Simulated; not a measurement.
Ti on a Si site in Si

Theory: DFT PBEsol, scalar-relativistic, plane waves, PAW. Run with 420 eV cutoff, 3×3×3 k-mesh, Gaussian smearing of 0.02 eV, collinear spin.

Host crystal, relaxed:

```yaml
crystal:
  lattice:
    - [0.00000, 2.71692, 2.71692]
    - [2.71692, 0.00000, 2.71692]
    - [2.71692, 2.71692, 0.00000]
  atoms:
    - { symbol: Si, position: [0.25000, 0.25000, 0.25000] }
    - { symbol: Si, position: [0.00000, 0.00000, 0.00000] }
```

Supercell of 32 atoms, rows in host cell vectors: 1 -3 1; -3 1 1; 1 1 -3. Atoms relax at the host's cell from a start displaced at random by 0.05 Å near the defect, so other minima may exist. The cell is small, so energies carry finite-size errors of tenths of an eV. The host's Kohn–Sham gap is 0.46 eV. Atoms are taken from and returned to the elements' standard states. Charged cells are corrected for image charges with the computed static dielectric tensor (mean 13.3) and aligned with the host's potential at far atoms (alignment terms reach 0.21 eV; the program doubts the alignment in some charges, where it is up to 0.21 eV). No band-filling term is added, and the Fermi level counts from the host's valence band top.

Starting moments were lost in some runs.

Defect: Ti on a Si site set at (0.250, 0.250, 0.250) of the host cell. Before relaxation its nearest neighbours are 4 Si at 2.35 Å.

```json
{"charge": "+1", "E_f at the valence band top (eV)": "2.74", "over the neutral state (eV)": "0.39", "moment (μB)": "0.00", "largest move (Å)": "0.14", "atoms near the site": "4 Si at 2.50 Å"}
{"charge": "0", "E_f at the valence band top (eV)": "2.35", "over the neutral state (eV)": "0.00", "moment (μB)": "0.00", "largest move (Å)": "0.13", "atoms near the site": "4 Si at 2.48 Å"}
{"charge": "-1", "E_f at the valence band top (eV)": "2.88", "over the neutral state (eV)": "0.53", "moment (μB)": "0.85", "largest move (Å)": "0.12", "atoms near the site": "4 Si at 2.47 Å"}
```

Among the charges computed the stable one is 0 at the valence band top and stays so across the gap. In charge +1, -1 the extra carrier would gain by moving to a band edge of the host, so it isn't bound in the gap. In charge +1, -1 the cell has partly filled bands: a level of the defect may be part filled, the carrier may sit in the host's bands, or levels may cross between the k points, so transitions that involve it are doubtful. Fractional moments come from partly filled bands of the small cell.

Cost: 6 of the runs behind this (inputs of 2 to 32 atoms) took 0.85 s to 6.2 min of wall time each (median 2.7 min), on 1 to 4 threads of Arm Neoverse V1 or Arm Neoverse V2 (where recorded). For example: PBEsol single point, 5.3 s on 4 threads; PBEsol relaxation (3 runs), 5.3 to 6.2 min each on 4 threads. Launch command of the longest: `dft run input.yaml --threads 4 --pin off --max-ram 10240MiB --backend cpu --events-out ev --progress --plain --runs-dir out`. This isn't a like-for-like benchmark. Some machines were shared, and the program was a development build.
